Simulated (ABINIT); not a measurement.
Runs of ABINIT 10.8.3 (patched build) on Ti2Ag. The cell holds a slab with vacuum, 6 atoms: a = 2.945 Å, b = 2.945 Å, c = 24.968 Å, α = 90.00°, β = 90.00°, γ = 90.00°. 

| task | level | cell | optimiser (ionmov) | force stop (Ha/bohr) | gap on the mesh (eV) | largest force (eV/Å) | work function (eV) |
| --- | --- | --- | --- | --- | --- | --- | --- |
| work function | PBE | cell taken from the last step of an earlier PBE relaxation by this program, which needn't have reached its minimum | - | - | none | - | 3.93 |
| single point | PBEsol | as given | - | - | none | 0.38 | - |
| relaxation of the atoms | PBE | atoms relaxed | 3 | 0.0001 | none | - | - |
| work function | PBE | as given | - | - | none | 0.12 | (a) |

Alike in all rows: potentials or basis JTH PAW PBE v2.0; no spin polarisation; k mesh 9 × 9 × 1; cutoff (eV) 463; smearing fermi-dirac 0.05 eV.

**Question.** Estimate the missing entries.

**Answer.** (a) 3.92.

Caveats: the PAW data sets were made with another functional, which shifts forces and pressure a little (some runs).

A k mesh can miss the band edges, and the runs leave out spin-orbit coupling on Ag.

A gap of «none» marks a metal or a gap under the smearing width.

Timing: 4 timed runs behind this took 2.1 to 15 min of wall time each, on 4 MPI ranks of Arm Neoverse V1. For example: PBEsol single point, 3.2 min; PBE relaxation, 15 min. Launch command: `mpirun --bind-to none -np 4 abinit run.abi > log 2>&1`. The times give a sense of scale, and aren't a controlled comparison. The hosts were shared with other jobs.
